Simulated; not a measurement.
**Rh: stiffness from a series of strains**

```yaml
crystal:
  lattice:
    - [0.00000, 1.90155, 1.90155]
    - [1.90155, 0.00000, 1.90155]
    - [1.90155, 1.90155, 0.00000]
  atoms:
    - { symbol: Rh, position: [0.00000, 0.00000, 0.00000] }
```

The geometry is COD entry 9008482, unchecked; take it as a test cell.

These are results of DFT, PBE, all-electron LAPW, scalar-relativistic, not measurements.

Numerical set-up: a Γ-centred 16×16×16 k mesh, Fermi–Dirac smearing of 0.08 eV, basis error target 1 meV/atom, no spin polarisation.

The strain is applied along the Cartesian axes of the cell as listed (the other components stay zero). Fractional coordinates are held (clamped ions).

σ is the change of stress from the unstrained cell, whose pressure is 5.98 GPa (positive in compression); in σ tension is positive, so slopes are stress–strain coefficients at that pressure. In a metal the k mesh adds noise.

Only quantities that a quadratic follows smoothly over the whole series are listed; rougher ones are left out.

```csv
εzz,σzz (GPa),σxx (GPa)
-0.0300,-14.78,-6.95
-0.0200,-9.54,-4.45
-0.0100,-4.62,-2.14
0.0000,0.00,0.00
0.0100,4.33,1.98
0.0300,12.18,5.51
```

(1) Fit the series and read off the stiffness at zero strain.

(2) One run, at εzz = 0.0200, is withheld. Predict its row.

Answers

(1) Least-squares fits y = p0 + p1 x + p2 x² to the rows give σzz (GPa): p1 = 449, p2 = -1400; σxx (GPa): p1 = 207, p2 = -800. So C11 = 449 GPa and C12 = 207 GPa, which gives B = (C11 + 2 C12)/3 = 288 GPa.

(2) The fits give 8.41, 3.83; the run gave 8.39, 3.81.

Cost: 7 timed runs behind this took 13 to 20 s of wall time each (median 17 s), on one thread of Intel Xeon 6975P-C (Granite Rapids) or Intel Xeon Platinum 8488C (Sapphire Rapids), where recorded. Launch command of the longest: `dft run input.yaml --threads 1 --pin off --max-ram 3072MiB --backend cpu --events-out ev --progress --plain --runs-dir out`. Some hosts were shared, so the times are rough. The program was a development build.
